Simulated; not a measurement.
This input for W₂B was spoiled on purpose:

```yaml
crystal:
  lattice:
    - [-2.7829302529, 2.7829302529, 2.3756791412]
    - [2.7829302529, -2.7829302529, 2.3756791412]
    - [2.7829302529, 2.7829302529, -2.3756791412]
  atoms:
    - { symbol: B, position: [0.25, 0.25, 0.0] }
    - { symbol: B, position: [0.75, 0.75, 0.0] }
    - { symbol: W, position: [0.6702103159, 0.1702103159, 0.8404206318] }
    - { symbol: W, position: [0.1702103159, 0.3297896841, 0.5] }
    - { symbol: W, position: [0.3297896841, 0.8297896841, 0.1595793682] }
    - { symbol: W, position: [0.8297896841, 0.6702103159, 0.5] }
basis:
  ecutwfc: 500
  ecutrho_ratio: 4
kpoints:
  mp_grid: { grid: [8, 8, 8] }
hamiltonian:
  xc: r2scan
scf:
  occupations: { method: gaussian, width: 0.05 }
  max_iter: 100
output:
  forces: true
  stress: true
accuracy: [1, 2]
```

Launched as:
```sh
dft run input.yaml --threads 4 --pin off --max-ram 7168MiB --backend cpu --events-out ev --progress --plain --runs-dir out
```

Question: What is wrong with it?

Answer: A value of the wrong type. Against the sound input: accuracy: [1, 2] (the cap on iterations is only a precaution).

What the program printed:

```
Error: YAML parse error: error: line 26 column 11: expected string scalar
  --> <input>:26:11
   |
```

The input was refused before any iteration. It ran for 0.02 s on 4 threads of Arm Neoverse V2, on a shared host, peak memory 0.022 GiB. The run before the change (r²SCAN, 500 eV, 8×8×8 mesh) gave:

| run | P (GPa) | gap on the mesh (eV) | cell moment (μB) | largest force component (eV/Å) |
| --- | --- | --- | --- | --- |
| sound | 0.0 | metal | – | 0.000 |

The chain of runs began from a cell as deposited in COD, expanded in volume.
